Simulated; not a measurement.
How the functional moves the response of LuBi (Fm-3m) (PBEsol, r²SCAN)

```
CELL_PARAMETERS angstrom
0.00000 3.06632 3.06632
3.06632 0.00000 3.06632
3.06632 3.06632 0.00000
ATOMIC_POSITIONS crystal
Lu 0.50000 0.50000 0.50000
Bi 0.00000 0.00000 0.00000
```

This cell (28.83 Å³ an atom) was relaxed by PAW under PBEsol, and each functional gets its own cell relaxed so. Quantity: elastic moduli (Hill averages, relaxed ions; θ_D from sound speeds over directions). The structure is a database entry and needn't be the stable phase.

Runs: (1) PBEsol, all-electron LAPW, scalar-relativistic; k mesh 12×12×12, strains of ±0.005, Fermi-Dirac smearing of 0.100 eV, basis error target 1 meV/atom. (2) r²SCAN, all-electron LAPW, scalar-relativistic; k mesh 12×12×12, strains of ±0.005, Fermi-Dirac smearing of 0.100 eV, basis error target 0.5 meV/atom.

Under PBEsol: B = 61.1 GPa, G = 36.2 GPa, C11 = 150 GPa, C44 = 23.3 GPa, ν = 0.253, θ_D = 189 K.

Q: Which way does r²SCAN move the volume, and by how much?

A: a = 6.201 Å, 29.80 Å³ an atom: 3.4 % larger.

Q: What does r²SCAN give for these quantities?

A: 

```csv
quantity,PBEsol,r²SCAN,change
B,61.1 GPa,60.7 GPa,under 1 %
G,36.2 GPa,39.8 GPa,+10 %
C11,150 GPa,145 GPa,-4 %
C44,23.3 GPa,29.0 GPa,+24 %
ν,0.253,0.231,-9 %
θ_D,189 K,202 K,+7 %
```

Known limits: responses of metals move with mesh and smearing; no spin-orbit coupling on heavy atoms.

Wall time of the runs with 2 atoms in the input: PBEsol elastic-constant run, 6.7 min on one thread of Intel Xeon Platinum 8488C (Sapphire Rapids); r2SCAN elastic-constant run, 10 min on one thread of Arm Neoverse V2. Launch command: `dft run input.yaml --threads 1 --pin off --max-ram 2560MiB --backend cpu --events-out ev --progress --plain --runs-dir out`. This isn't a like-for-like benchmark. The hosts were shared, and the program was a development build.
